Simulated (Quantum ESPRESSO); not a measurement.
The system is SiC (Moissanite 3C).

```
CELL_PARAMETERS angstrom
0.00000 2.17900 2.17900
2.17900 0.00000 2.17900
2.17900 2.17900 0.00000
ATOMIC_POSITIONS crystal
Si 0.00000 0.00000 0.00000
C 0.75000 0.75000 0.75000
```

| Quantity | Value |
| --- | --- |
| Program | Quantum ESPRESSO 7.5 |
| Task | phonons |
| Functional | WC |
| Potentials or basis | GBRV 1.5 PBE |
| Cutoff | 612 eV |
| Density cutoff | 4898 eV |
| k mesh | 6 × 6 × 6, shifted |
| Occupations | fermi-dirac, width 0.05 eV |
| Spin | no spin polarisation |
| Mixing beta | 0.5 |
| Most SCF iterations | 120 |
| SCF threshold | 4e-10 Ry |

The cell and the atoms were relaxed first, to 10.39 Å³/atom (a = 3.086 Å, b = 3.086 Å, c = 3.086 Å, α = 60.00°, β = 60.00°, γ = 60.00°), and the response was taken there.

The first run showed a gap, so the response started from a second, tighter run with fixed occupations.

Q: How polar is the lattice: what are the Born charges, the two dielectric constants and the LO-TO splitting?

A: Born charges ±2.72 e; dielectric constants 7.07 (electrons alone) and 10.44 (static); transverse and longitudinal modes at 785 and 954 cm⁻¹.

Caveat: the potentials were made for another functional, which shifts forces and pressure.

The WC phonon run behind this took 53 s of wall time on one thread of Arm Neoverse V2. The host was shared with other jobs.
